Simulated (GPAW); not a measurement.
WC (Qusongite):

```xyz
2
Lattice="2.9065 0.0000 0.0000 -1.4532 2.5171 0.0000 0.0000 0.0000 2.8366" Properties=species:S:1:pos:R:3 pbc="T T T"
W     0.0000    0.0000    0.0000
C     1.4533    0.8390    1.4183
```

- Program: GPAW 26.7.0
- Task: relaxation of cell and atoms
- Functional: PBEsol
- Dispersion: D4
- Potentials or basis: PAW data sets generated in the run's folder for this functional
- Cutoff: 800 eV
- Basis: pw
- k mesh: 7 × 7 × 7
- Occupations: fermi-dirac, width 0.05 eV
- Spin: no spin polarisation

At the start: pressure -7.6 GPa; volume 10.38 Å³/atom.

How do energy, volume and symmetry change on relaxing?

Over 4 steps the energy falls by 4.4 meV/atom and the volume is 10.18 Å³/atom (-1.9 %); space group P-6m2 (No. 187, to 0.05 Å).

Step by step:
```csv
step,energy change (eV),largest force (eV/Å),pressure (GPa),volume (Å³)
1,0.0000,0.0000,-7.64,20.75
2,-0.0073,0.0000,-3.38,20.53
3,-0.0088,0.0000,0.06,20.36
4,-0.0088,0.0000,0.00,20.37
```

Final structure:
```
CELL_PARAMETERS angstrom
2.88855 0.00000 0.00000
-1.44427 2.50156 0.00000
0.00000 0.00000 2.81860
ATOMIC_POSITIONS crystal
W 0.00000 0.00000 0.00000
C 0.66667 0.33333 0.50000
```

Caveat: the real-space grid changes only in steps as the cell moves; pairwise dispersion overbinds metals, which lowers pressure and volume.

Run time: a run of the PBEsol+D4 cell relaxation behind this (2 atoms in its input) needed 70 s (wall time) on one thread of Arm Neoverse V1. The host was shared with other jobs, which can slow a run.
